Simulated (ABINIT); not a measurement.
The system is CaSi2.

```
Ca Si
1.0
     1.91913    1.10801    5.27851
    -1.91913    1.10801    5.27851
     0.00000   -2.21602    5.27851
Ca Si
1 2
Cartesian
  0.0000 0.0000 0.0000
  0.0000 0.0000 3.1171
  0.0000 0.0000 12.7185
```

The cell is a database's computed one.

Base run:

```yaml
Program: ABINIT 10.8.3 (patched build)
Functional: r2SCAN
Potentials_or_basis: JTH PAW PBE v2.0
Cutoff: 544 eV
k_mesh: 6 × 6 × 6
Occupations: fermi-dirac, width 0.05 eV
Spin: no spin polarisation
```

Its results: band gap on the k mesh none (metal or under the smearing width); pressure -0.2 GPa; largest force 0.025 eV/Å.

Problem. The run is repeated on the same cell with these changes: k mesh from 6 × 6 × 6 to 3 × 3 × 3. What comes out?

Solution. Band gap on the k mesh 0.54 eV, indirect (least direct gap 1.49 eV); pressure 0.6 GPa; largest force 0.088 eV/Å.

Caveats: some runs use coarse meshes; the PAW data sets were made with another functional, which shifts forces and pressure a little; an odd mesh through Γ misses points on the zone boundary, where band edges often lie (some runs).

Time and hardware: of two timed runs behind this (r2SCAN single point; inputs of 3 atoms), the shorter took 1.9 min of wall time and the longer 6.9 min, on one thread of Arm Neoverse V2. Launch command: `abinit run.abi > log 2>&1`. The hosts were shared, so the times are rough.
